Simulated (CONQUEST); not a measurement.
SnPd:

```
Sn Pd
1.0
     4.00620    0.00000    0.00000
     0.00000    6.00460    0.00000
     0.00000    0.00000    6.50183
Sn Pd
4 4
Direct
  0.25000 0.69278 0.90669
  0.75000 0.30722 0.09331
  0.25000 0.19278 0.59331
  0.75000 0.80722 0.40669
  0.25000 0.50878 0.30618
  0.75000 0.49122 0.69382
  0.25000 0.00878 0.19382
  0.75000 0.99122 0.80618
```

The cell is a database's computed one.

- Program: CONQUEST 1.3
- Task: single point
- Functional: PBE
- Potentials or basis: PseudoDojo NC PBE, DZP, grid cutoff 120 Ha
- k mesh: 7 × 5 × 4
- Occupations: fermi-dirac, width 0.05 eV
- Spin: no spin polarisation

On this cell: pressure 4.8 GPa; largest force 0.170 eV/Å; band gap on the k mesh none (metal or under the smearing width).

The same run follows on a disturbed copy (atoms moved at random, drawn with an rms of 0.05 Å):

```xyz
8
Lattice="4.0062 0.0000 0.0000 0.0000 6.0046 0.0000 0.0000 0.0000 6.5018" Properties=species:S:1:pos:R:3 pbc="T T T"
Sn    1.0328    4.1228    5.8719
Sn    3.0315    1.8480    0.6092
Sn    1.0057    1.1063    3.7681
Sn    3.0194    4.7792    2.7080
Pd    1.0080    3.0718    2.0057
Pd    3.0112    2.9397    4.4835
Pd    1.0369    0.0603    1.3118
Pd    3.0104    5.9681    5.2273
```

Question: What changes?

Answer: The energy (extrapolated to zero smearing) moves by +16.9 meV/atom; pressure 5.3 GPa; largest force 1.155 eV/Å; band gap on the k mesh none (metal or under the smearing width).

Forces in eV/Å, atoms in the order of the input:
```
Sn  -0.170  0.362  0.258
Sn  -0.052 -0.086 -0.013
Sn   0.027  0.186  0.854
Sn   0.044  0.775 -0.855
Pd   0.089  0.003 -0.125
Pd   0.096 -0.720  0.333
Pd  -0.074 -0.358 -0.740
Pd   0.062 -0.196  0.286
```

Stress tensor (GPa, compression positive):
```
 4.00 -0.02 -0.06
-0.02  5.90 -0.42
-0.06 -0.42  5.95
```

Caveats: the basis of atomic orbitals isn't converged, which shifts pressures, moduli and gaps.

Time and hardware: of two timed runs behind this (PBE single point), the shorter took 2.4 min of wall time and the longer 3.1 min, on one thread of Intel Xeon 6975P-C (Granite Rapids). Launch command: `OMP_NUM_THREADS=1 Conquest`. The hosts were shared with other jobs, which can slow a run.
